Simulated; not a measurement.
# Two inputs for Li2ZnCl4

This input was run with an electronic-structure code:

```yaml
crystal:
  lattice:
    - [0.0, 5.1729, 5.1729]
    - [5.1729, 0.0, 5.1729]
    - [5.1729, 5.1729, 0.0]
  atoms:
    - { symbol: Li, position: [0.125, 0.125, 0.125] }
    - { symbol: Li, position: [0.625, 0.125, 0.125] }
    - { symbol: Li, position: [0.125, 0.125, 0.625] }
    - { symbol: Li, position: [0.125, 0.625, 0.125] }
    - { symbol: Zn, position: [0.75, 0.75, 0.75] }
    - { symbol: Zn, position: [0.5, 0.5, 0.5] }
    - { symbol: Cl, position: [0.8785339308, 0.8785339308, 0.8785339308] }
    - { symbol: Cl, position: [0.8856017925, 0.3714660692, 0.3714660692] }
    - { symbol: Cl, position: [0.8785339308, 0.8785339308, 0.3643982075] }
    - { symbol: Cl, position: [0.3714660692, 0.8856017925, 0.3714660692] }
    - { symbol: Cl, position: [0.3643982075, 0.8785339308, 0.8785339308] }
    - { symbol: Cl, position: [0.3714660692, 0.3714660692, 0.3714660692] }
    - { symbol: Cl, position: [0.8785339308, 0.3643982075, 0.8785339308] }
    - { symbol: Cl, position: [0.3714660692, 0.3714660692, 0.8856017925] }
kpoints:
  mp_grid: { grid: [1, 1, 1] }
scf:
  occupations: { method: fermi_dirac, width: 0.02 }
  max_iter: 60
hamiltonian:
  xc: pbe
  pseudopotentials: { kind: paw }
output:
  forces: true
  stress: true
  populations: true
  efg:
    quadrupole_moments_barn: { Li: -0.0401, Zn: 0.122, Cl: -0.08112 }
    contact_densities: true
```

It converged. Of its output the block on the nuclei alone is shown, without the SCF iterations, energies, forces and stress (one atom of each set):

```
--- PAW observables at the nuclei: V_zz in 10²¹ V/m², potentials from the cell's mean, atoms counted from 1 ---
  atom   1  Li V_zz =    +0.073294   η = 0.0000   by run symmetry: allowed   C_q = -0.0711 MHz
            electrostatic potential = -165.522790 V   contact ρ = 94.204400 e/Å³
  atom   5  Zn V_zz =    -0.000000   η = 0.0000   by run symmetry: forbidden   C_q = -0.0000 MHz
            electrostatic potential = -3937.981462 V   contact ρ = 166586.450149 e/Å³
  atom   7  Cl V_zz =   +11.302280   η = 0.0000   by run symmetry: allowed   C_q = -22.1691 MHz
            electrostatic potential = -1773.883340 V   contact ρ = 24089.668051 e/Å³
```

(1) Can these gradients be trusted, and how do they compare with a run on standard settings?

Results:

(1) No. Against the standard input the change is `kpoints.mp_grid.grid`: [5, 5, 5] → [1, 1, 1]; `scf.max_iter`: not typed → 60. A site carries the number of its first atom; V_zz in 10²¹ V/m².

```csv
site,atom,V_zz standard,η standard,V_zz here,η here
Li,1,0.048,0.00,0.073,0.00
Cl,7,12.55,0.00,11.30,0.00
```

The largest change of V_zz is on Cl, from 12.55 to 11.30. In per cent, |V_zz| changes by -10 on Cl (all sites that start above 0.5). Sites without a gradient aren't listed. Its pressure is 6 GPa, against 1 GPa in the reference run. The changed input holds the Γ point alone as its k-mesh, so its numbers aren't properties of the crystal.

Time and hardware: of two timed runs behind this (inputs of 14 atoms), the shorter took 3.6 s of wall time and the longer 31 s, on one thread of Arm Neoverse V1. Launch command: `dft run input.yaml --threads 1 --pin off --max-ram 2560MiB --backend cpu --events-out ev --progress --plain --runs-dir out`. The hosts were shared, and the program was a development build.
